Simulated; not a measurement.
# Rb and its substituted relatives

All numbers below come from an electronic-structure code, DFT PBEsol, scalar-relativistic, plane waves, PAW. Settings: 420 eV cutoff, 10×10×10 k-mesh, Gaussian smearing of 0.10 eV, no spin polarisation.

Reference structure (relaxed):

```
Rb
1.0
    -2.78592    2.78592    2.78592
     2.78592   -2.78592    2.78592
     2.78592    2.78592   -2.78592
Rb
1
Direct
  0.00000 0.00000 0.00000
```

Each substitution replaces an element on all its sites; cell and atoms are then relaxed within the symmetry of the start. The crystals needn't be the stable forms of their compositions. Lengths are those of the primitive cell. Mesh and smearing follow each crystal's size and gap, and all runs are without spin polarisation.

Energies of formation count from the elements' standard states in the same functional (gases as molecules, bromine and mercury as crystals, carbon as graphite, phosphorus as black phosphorus), at zero temperature and without zero-point motion.

Spin-orbit coupling is left out, which matters for the bands and energies of heavy elements.

```csv
formula,V (Å³/atom),a (Å),b (Å),c (Å),gap (eV),space group,ΔH_f (eV/atom)
Rb,86.49,4.825,4.825,4.825,metal,Im-3m (229),0.004
```

Task: One substitution gave 20.19 Å³/atom, a metal and a formation energy of -0.001 eV/atom. Which?
A. Rb→K
B. Rb→Sr
C. Rb→Na
D. Rb→Li
E. Rb→Cs

Result: D. Li.

Cost: 12 of the runs behind this took 1.3 to 6.3 s of wall time each (median 3.7 s), on 1 to 4 threads of Arm Neoverse V1 or Intel Xeon Platinum 8259CL (Skylake/Cascade Lake), where recorded. Launch command of the longest: `dft run input.yaml --threads 1 --pin off --max-ram 2560MiB --backend cpu --events-out ev --progress --plain --runs-dir out`. Some hosts were shared, and the program was a development build.
